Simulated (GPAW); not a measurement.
Wanted: an ASE script for a GPAW 26.7.0 run.

```yaml
Task: equation of state
Functional: OLYP
Dispersion: D3
Potentials_or_basis: PAW data sets generated in the run's folder for this functional
Cutoff: 800 eV
Basis: pw
k_mesh: 5 × 5 × 5
Occupations: fermi-dirac, width 0.05 eV
Spin: no spin polarisation
Eigensolver: davidson
Maxiter: 150
Eos_scales: "[0.94, 0.96, 0.98, 1.0, 1.02, 1.04, 1.06]"
```

Cu2O (Cuprite):

```
Cu O
1.0
     4.26000    0.00000    0.00000
     0.00000    4.26000    0.00000
     0.00000    0.00000    4.26000
Cu O
4 2
Direct
  0.75000 0.25000 0.75000
  0.25000 0.75000 0.75000
  0.25000 0.25000 0.25000
  0.75000 0.75000 0.25000
  0.50000 0.50000 0.50000
  0.00000 0.00000 0.00000
```

The input as run:

run.py

```python
from ase.calculators.mixing import SumCalculator
from ase.eos import EquationOfState
from ase.io import Trajectory
from ase.spacegroup import crystal
from ase.units import GPa
from dftd3.ase import DFTD3
from gpaw import GPAW, PW, setup_paths

setup_paths.insert(0, '.')

# Cu 4b
# O 2a
atoms = crystal(['Cu', 'O'],
                basis=[[0.75, 0.25, 0.75],
                       [0.5, 0.5, 0.5]],
                spacegroup=224, setting=1,  # Pn-3m
                cellpar=[4.26, 4.26, 4.26, 90.0, 90.0, 90.0],
                primitive_cell=True)

traj = Trajectory('eos.traj', 'w')
volumes, energies = [], []
for x in [0.94, 0.96, 0.98, 1.0, 1.02, 1.04, 1.06]:
    a = atoms.copy()
    a.set_cell(atoms.cell * x**(1 / 3), scale_atoms=True)
    calc = GPAW(mode=PW(800),
                xc='GGA_X_OPTX+GGA_C_LYP',
                kpts={'size': (5, 5, 5), 'gamma': True},
                occupations={'name': 'fermi-dirac', 'width': 0.05},
                nbands=51,
                convergence={'density': 1e-05, 'energy': 1e-05},
                eigensolver='davidson',
                maxiter=150,
                txt=f'eos-{x:.2f}.txt')
    a.calc = SumCalculator([calc, DFTD3(method='olyp', damping='d3zero')])
    energies.append(a.get_potential_energy())
    volumes.append(a.get_volume())
    p = -a.get_stress()[:3].mean() / GPa
    calc.write(f'eos-{x:.2f}.gpw')
    traj.write(a)
    print(f'{x:.2f} {volumes[-1]:10.4f} A^3 {energies[-1]:14.6f} eV {p:9.3f} GPa', flush=True)

v0, e0, B = EquationOfState(volumes, energies, eos='birchmurnaghan').fit()
print(f'V0 = {v0:.4f} A^3, E0 = {e0:.6f} eV, B0 = {B / GPa:.2f} GPa')
```

Potentials or basis: PAW data sets generated in the run's folder for this functional, pw.

Launch:

```bash
$ gpaw-setup -f GGA_X_OPTX+GGA_C_LYP Cu O
$ OMP_NUM_THREADS=1 python run.py
```

It gave:

```json
{
  "Equilibrium volume": "13.30 Å³/atom",
  "Bulk modulus": "109 GPa",
  "Pressure derivative of the bulk modulus": "4.5 (rough: it moves with the points fitted)"
}
```

Caveat: with these Cu and Au data sets, volumes or pressures lay over 1.5 % or 2 GPa off other programs in two to four cells of ten; the run has no spin polarisation.

It took 4.4 min on 1 thread of Intel(R) Xeon(R) Platinum 8175M CPU @ 2.50GHz (Skylake/Cascade Lake) (shared host), peak memory 0.36 GiB.
